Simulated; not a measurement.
# Searching the electronic states of CmSi2, part 2 of 2

Is CmSi2 magnetic at this level, in which order, and do all starts find it? Single-point runs from several starts follow. CmSi2 is taken in its deposited structure (space group I4_1/amd), 6 atoms in the cell. Source: COD entry 1536282.

DFT PBE, PAW, plane waves, scalar-relativistic. The steps go on from the part before.

### 5 Spin on, no moments given (the program may seed its own), plain SCF

input.yaml

```yaml
crystal:
  lattice:
    - [-1.9815, 1.9815, 6.86]
    - [1.9815, -1.9815, 6.86]
    - [1.9815, 1.9815, -6.86]
  atoms:
    - { symbol: Cm, position: [0.0, 0.0, 0.0] }
    - { symbol: Cm, position: [0.75, 0.25, 0.5] }
    - { symbol: Si, position: [0.417, 0.417, 0.0] }
    - { symbol: Si, position: [0.167, 0.667, 0.5] }
    - { symbol: Si, position: [0.333, 0.833, 0.5] }
    - { symbol: Si, position: [0.583, 0.583, 0.0] }
hamiltonian:
  xc: pbe
  pseudopotentials: { kind: paw }
basis:
  ecutwfc: 420
kpoints:
  mp_grid: { grid: [5, 5, 7] }
scf:
  occupations: { method: fermi_dirac, width: 0.1 }
  lower_state_search: "off"
output:
  forces: true
  stress: true
magnetization:
  spin_polarized: true
```

Run with:

```sh
$ dft run input.yaml --threads 2 --pin off --max-ram 5120MiB --backend cpu --events-out ev --progress --plain --runs-dir out
```

Log, shortened:

```text
[... 22 lines as in an earlier run ...]
Starting moments: Σ|m| = 15.6 μB in the open shells of 2 of 6 sites, parallel; the input types none
[... 2 lines as in an earlier run ...]
SCF iter   1: F=—  HF=-34935.099207 eV  |F-HF|=—  |Δ(HF+E_count)|=         —  Δρ=3.68e-2 (↑3.68e-2 ↓1.83e-2)  dr2=2.55e0  dr2_m=2.88e-1  M=13.309 μB ∫|m|=13.836 μB  β_m=0.30  ethr=3.10e-3  ⟨swp⟩=6.3  Hψ=18916  notcnv=0  defer=4
[...]
[... 1 line as in an earlier run ...]
[...]
SCF iter   9: F=-34934.848673 eV  HF=-34934.848673 eV  |F-HF|=3.45e-8  |Δ(HF+E_count)|=   4.15e-8  Δρ=3.84e-6 (↑2.75e-6 ↓3.84e-6)  dr2=4.64e-8  dr2_m=6.96e-10  M=12.531 μB ∫|m|=13.554 μB  ethr=1.92e-10  ⟨swp⟩=4.0  Hψ=12468  notcnv=0
[...]
SCF converged after 9 iterations
Magnetization: 12.5309 μB (32.2654 up, 19.7346 down)
Absolute magnetization: 13.5538 μB (∫|ρ↑−ρ↓|, with the PAW one-centre terms)
Spin contamination: 0.5407 ħ² per cell (⟨S²⟩ above its minimum at these occupations)
Per-site moments (μB) at R_I (Å): [(6.363248151055663, 1.2477329863938738), (6.363248151055659, 1.2477329863938738), (-0.06892230648845392, 0.9394770000000001), (-0.06892230648845382, 0.9394770000000002), (-0.06892230648845409, 0.9394770000000002), (-0.06892230648845389, 0.9394770000000001)]
Free energy (F): -34934.848673 eV
[...]
E sigma→0 (E₀):  -34934.785404 eV
Entropy (-TS):   -0.126538 eV (-21.090 meV/atom)
Fermi energy:    14.491914 eV
[... 28 lines left out: energy terms, forces, stress ...]
```

Caution: an open 5f shell can settle in several states, and this one may not be the lowest; without spin-orbit coupling the 5f moments are spin alone, and levels and order of states can change in kind.

Run time: 20 s. Hardware: 2 threads of Arm Neoverse V1, shared host; peak memory 0.59 GiB.

This is the state of step 2 again (ferromagnetic), after 9 iterations.

### 6 Parallel moments scaled by 0.1, plain SCF

Changes to input.yaml since step 5:

```diff
@@ -6,4 +6,4 @@
   atoms:
-    - { symbol: Cm, position: [0.0, 0.0, 0.0] }
-    - { symbol: Cm, position: [0.75, 0.25, 0.5] }
+    - { symbol: Cm, position: [0.0, 0.0, 0.0], spin: 0.7 }
+    - { symbol: Cm, position: [0.75, 0.25, 0.5], spin: 0.7 }
     - { symbol: Si, position: [0.417, 0.417, 0.0] }
@@ -12,2 +12,4 @@
     - { symbol: Si, position: [0.583, 0.583, 0.0] }
+magnetization:
+  spin_polarized: true
 hamiltonian:
@@ -25,3 +27,5 @@
   stress: true
-magnetization:
-  spin_polarized: true
+  write_density: true
+  write_potential: true
+  elf: true
+  volumetric_format: npy
```

Run with:

```sh
$ dft run input.yaml --threads 2 --pin off --max-ram 5120MiB --backend cpu --events-out ev --progress --plain --runs-dir out
```

Log, shortened:

```text
[... 2 lines as in an earlier run ...]
band count auto-derived: 38, from the close of a first SCF at 33 (N_el = 52.0; filled up to band 26; 33 by the electrons, moments and atoms)
[... 11 lines as in an earlier run ...]
Bands: 33, of which v1, the nominal top of the filled ones, is band 26 counted from 1 (25 counted from 0)
[... 8 lines as in an earlier run ...]
Starting moments: Σ|m| = 1.4 μB on 2 of 6 sites
[... 2 lines as in an earlier run ...]
SCF iter   1: F=—  HF=-34928.154093 eV  |F-HF|=—  |Δ(HF+E_count)|=         —  Δρ=1.12e-1 (↑4.46e-2 ↓1.12e-1)  dr2=6.15e0  dr2_m=5.81e0  M=4.345 μB ∫|m|=4.421 μB  β_m=1.00  ethr=3.10e-3  ⟨swp⟩=5.8  Hψ=15265  notcnv=0
[...]
[... 1 line as in an earlier run ...]
[...]
this state was not tested for a lower state beside it, because too few of the mixer's solves of this state at the end of the SCF gave a reading for the test (the SCF was short, the solves that were read can be of a state that the SCF has left, the mixer's history had been emptied shortly [...]
SCF converged after 17 iterations (13 of them on 33 bands)
Magnetization: 12.5306 μB (32.2653 up, 19.7347 down)
Absolute magnetization: 13.5538 μB (∫|ρ↑−ρ↓|, with the PAW one-centre terms)
Spin contamination: 0.5409 ħ² per cell (⟨S²⟩ above its minimum at these occupations)
Per-site moments (μB) at R_I (Å): [(6.363225595722337, 1.2477329863938738), (6.3632255957223345, 1.2477329863938738), (-0.06893651450490806, 0.9394770000000001), (-0.06893651450490818, 0.9394770000000002), (-0.06893651450490842, 0.9394770000000002), (-0.06893651450490833, 0.9394770000000001)]
Free energy (F): -34934.848673 eV
[...]
E sigma→0 (E₀):  -34934.785408 eV
Entropy (-TS):   -0.126529 eV (-21.088 meV/atom)
Fermi energy:    14.491851 eV
[... 33 lines left out: energy terms, forces, stress, bands ...]
```

Caution: an open 5f shell can settle in several states, and this one may not be the lowest; without spin-orbit coupling the 5f moments are spin alone, and levels and order of states can change in kind.

Run time: 45 s. Hardware: 2 threads of Arm Neoverse V1, shared host; peak memory 0.62 GiB.

This is the state of step 2 again (ferromagnetic), after 17 iterations.

### 7 Moments ++ scaled by 0.4, plain SCF

Changes to input.yaml since step 6:

```diff
@@ -6,4 +6,4 @@
   atoms:
-    - { symbol: Cm, position: [0.0, 0.0, 0.0], spin: 0.7 }
-    - { symbol: Cm, position: [0.75, 0.25, 0.5], spin: 0.7 }
+    - { symbol: Cm, position: [0.0, 0.0, 0.0], spin: 2.8 }
+    - { symbol: Cm, position: [0.75, 0.25, 0.5], spin: 2.8 }
     - { symbol: Si, position: [0.417, 0.417, 0.0] }
@@ -27,5 +27 @@
   stress: true
-  write_density: true
-  write_potential: true
-  elf: true
-  volumetric_format: npy
```

Run with:

```sh
$ dft run input.yaml --threads 2 --pin off --max-ram 5120MiB --backend cpu --events-out ev --progress --plain --runs-dir out
```

Log, shortened:

```text
[... 2 lines as in an earlier run ...]
band count auto-derived: 38, from the close of a first SCF at 35 (N_el = 52.0; filled up to band 26; 35 by the electrons, moments and atoms)
[... 11 lines as in an earlier run ...]
Bands: 35, of which v1, the nominal top of the filled ones, is band 26 counted from 1 (25 counted from 0)
[... 8 lines as in an earlier run ...]
Starting moments: Σ|m| = 5.6 μB on 2 of 6 sites
[... 2 lines as in an earlier run ...]
SCF iter   1: F=—  HF=-34930.379782 eV  |F-HF|=—  |Δ(HF+E_count)|=         —  Δρ=1.88e-1 (↑1.36e-1 ↓1.88e-1)  dr2=3.64e0  dr2_m=2.58e1  M=10.915 μB ∫|m|=11.163 μB  β_m=1.00  ethr=3.10e-3  ⟨swp⟩=6.4  Hψ=16766  notcnv=0
[...]
[... 1 line as in an earlier run ...]
[...]
[... 1 line as in an earlier run ...]
[...]
SCF iter   3: F=-34934.848673 eV  HF=-34934.848673 eV  |F-HF|=2.47e-10  |Δ(HF+E_count)|=  1.31e-10  Δρ=3.76e-7 (↑3.18e-7 ↓3.76e-7)  dr2=7.00e-10  dr2_m=6.70e-12  M=12.531 μB ∫|m|=13.554 μB  ethr=4.80e-12  ⟨swp⟩=1.5  Hψ=9106  notcnv=0
[...]
SCF converged after 15 iterations (12 of them on 35 bands)
Magnetization: 12.5309 μB (32.2654 up, 19.7346 down)
Absolute magnetization: 13.5538 μB (∫|ρ↑−ρ↓|, with the PAW one-centre terms)
Spin contamination: 0.5407 ħ² per cell (⟨S²⟩ above its minimum at these occupations)
Per-site moments (μB) at R_I (Å): [(6.3632403874872105, 1.2477329863938738), (6.363240387487206, 1.2477329863938738), (-0.0689224036627856, 0.9394770000000001), (-0.068922403662785, 0.9394770000000002), (-0.0689224036627862, 0.9394770000000002), (-0.06892240366278554, 0.9394770000000001)]
Free energy (F): -34934.848673 eV
[...]
E sigma→0 (E₀):  -34934.785402 eV
Entropy (-TS):   -0.126541 eV (-21.090 meV/atom)
Fermi energy:    14.491891 eV
[... 33 lines left out: energy terms, forces, stress, bands ...]
```

Caution: an open 5f shell can settle in several states, and this one may not be the lowest; without spin-orbit coupling the 5f moments are spin alone, and levels and order of states can change in kind.

It took 36 s on 2 threads of Arm Neoverse V1, shared host; peak memory 0.6 GiB.

This is the state of step 2 again (ferromagnetic), after 15 iterations.

### 8 A moment on one site alone, plain SCF

Changes to input.yaml since step 7:

```diff
@@ -6,4 +6,4 @@
   atoms:
-    - { symbol: Cm, position: [0.0, 0.0, 0.0], spin: 2.8 }
-    - { symbol: Cm, position: [0.75, 0.25, 0.5], spin: 2.8 }
+    - { symbol: Cm, position: [0.0, 0.0, 0.0] }
+    - { symbol: Cm, position: [0.75, 0.25, 0.5], spin: 7.0 }
     - { symbol: Si, position: [0.417, 0.417, 0.0] }
```

Run with:

```sh
$ dft run input.yaml --threads 2 --pin off --max-ram 5120MiB --backend cpu --events-out ev --progress --plain --runs-dir out
```

Log, shortened:

```text
[... 2 lines as in an earlier run ...]
band count auto-derived: 38, from the close of a first SCF at 36 (N_el = 52.0; filled up to band 26; 36 by the electrons, moments and atoms)
[... 11 lines as in an earlier run ...]
Bands: 36, of which v1, the nominal top of the filled ones, is band 26 counted from 1 (25 counted from 0)
[... 8 lines as in an earlier run ...]
Starting moments: Σ|m| = 7 μB on 1 of 6 sites
[... 2 lines as in an earlier run ...]
SCF iter   1: F=—  HF=-34930.586993 eV  |F-HF|=—  |Δ(HF+E_count)|=         —  Δρ=9.35e-2 (↑5.36e-2 ↓9.35e-2)  dr2=3.77e0  dr2_m=4.97e0  M=6.806 μB ∫|m|=7.066 μB  β_m=1.00  ethr=3.10e-3  ⟨swp⟩=6.4  Hψ=16839  notcnv=0
[...]
[... 1 line as in an earlier run ...]
[...]
[... 1 line as in an earlier run ...]
[...]
SCF iter   3: F=-34934.848673 eV  HF=-34934.848673 eV  |F-HF|=7.42e-10  |Δ(HF+E_count)|=  5.09e-11  Δρ=7.95e-7 (↑7.02e-7 ↓7.95e-7)  dr2=3.09e-9  dr2_m=6.79e-11  M=12.531 μB ∫|m|=13.554 μB  ethr=9.52e-12  ⟨swp⟩=1.0  Hψ=8878  notcnv=0
[...]
SCF converged after 26 iterations (23 of them on 36 bands)
Magnetization: 12.5308 μB (32.2654 up, 19.7346 down)
Absolute magnetization: 13.5538 μB (∫|ρ↑−ρ↓|, with the PAW one-centre terms)
Spin contamination: 0.5407 ħ² per cell (⟨S²⟩ above its minimum at these occupations)
Per-site moments (μB) at R_I (Å): [(6.3632418903538355, 1.2477329863938738), (6.363239984543291, 1.2477329863938738), (-0.06892304211226195, 0.9394770000000001), (-0.06892236863812627, 0.9394770000000002), (-0.06892236863812595, 0.9394770000000002), (-0.06892304211226176, 0.9394770000000001)]
Free energy (F): -34934.848673 eV
[...]
E sigma→0 (E₀):  -34934.785402 eV
Entropy (-TS):   -0.126541 eV (-21.090 meV/atom)
Fermi energy:    14.491892 eV
[... 33 lines left out: energy terms, forces, stress, bands ...]
```

Caution: an open 5f shell can settle in several states, and this one may not be the lowest; without spin-orbit coupling the 5f moments are spin alone, and levels and order of states can change in kind.

It took 80 s on 2 threads of Arm Neoverse V1, shared host; peak memory 0.58 GiB.

The run ends in the same state as step 2 (ferromagnetic); it took 26 iterations.

### 9 All ends together

```tsv
step	iterations	state	moments of Cm1 Cm2 (μB)	total (μB)	gap (eV)	pressure (GPa)	above lowest (meV/atom)
2	14	1	6.36 6.36	12.53	none	6.8	0.0
3	16	2	6.47 -6.47	0.00	none	7.7	6.8
4	11	3	0.00 0.00	0.00	none	-2.0	1248
5	9	1	6.36 6.36	12.53	none	6.8	0.0
6	17	1	6.36 6.36	12.53	none	6.8	0.0
7	15	1	6.36 6.36	12.53	none	6.8	0.0
8	26	1	6.36 6.36	12.53	none	6.8	0.0
```

States are numbered from the lowest. Starts by step: 2 parallel moments, plain SCF; 3 opposed moments +-, plain SCF; 4 no spin polarisation; 5 spin on, no moments given (the program may seed its own), plain SCF; 6 parallel moments scaled by 0.1, plain SCF; 7 moments ++ scaled by 0.4, plain SCF; 8 a moment on one site alone, plain SCF.

The 7 runs of this session took 4.9 min in all, from 10 s to 80 s each.

Decimal logarithm of the largest residual (eV) by iteration, counted through all cycles of a run:

```tsv
iteration	step 2	step 3	step 4	step 5	step 6	step 7	step 8
1	1.0	1.0	-1.3	0.4	0.8	1.4	0.7
2	-0.5	-0.5	-2.6	-0.2	1.0	0.1	0.2
3	-0.8	-0.8	-1.7	-1.1	0.6	-0.7	0.7
4	-2.4	-2.4	-1.6	-2.0	-0.4	-1.7	0.0
5	-2.2	-2.2	-2.3	-3.3	-1.2	-1.4	-0.2
6	-2.6	-3.0	-3.7	-4.7	-1.1	-2.2	0.5
8	-4.0	-4.1	-6.1	-6.5	-2.3	-3.1	1.0
10	-4.1	-3.9	-6.7	-	-3.9	-5.8	0.7
12	-4.6	-5.2	-	-	-6.2	-8.2	0.3
15	-	-6.2	-	-	-4.8	-9.2	-0.5
17	-	-	-	-	-7.1	-	-2.4
19	-	-	-	-	-	-	-3.2
21	-	-	-	-	-	-	-4.8
24	-	-	-	-	-	-	-7.9
26	-	-	-	-	-	-	-8.5
```

### 10 Summary of results

The summary covers parts 1 to 2.

| quantity | value |
| --- | --- |
| distinct states | 3 from 7 converged runs |
| lowest state from plain starts | ferromagnetic |
| its moments | Cm1 6.36, Cm2 6.36 μB |
| total moment | 12.53 μB per cell |
| gap on the k-mesh | none |
| pressure | 6.8 GPa |
| largest force | 0.074 eV/Å |
| next state | antiferromagnetic, 6.8 meV/atom higher |
| highest state | non-magnetic (no spin polarisation), 1248 meV/atom higher |

In words: 7 runs converged, to 3 different states. Switching spin polarisation off costs 1248 meV/atom in free energy, smearing entropy included. The best antiferromagnetic state lies 6.8 meV/atom above the best ferromagnetic one. These are lowest states among those tried, not proven ground states. Spin–orbit coupling is left out, and with it any orbital moment of an open f shell. The mesh has less symmetry than the lattice, which lowers the symmetry of the run.
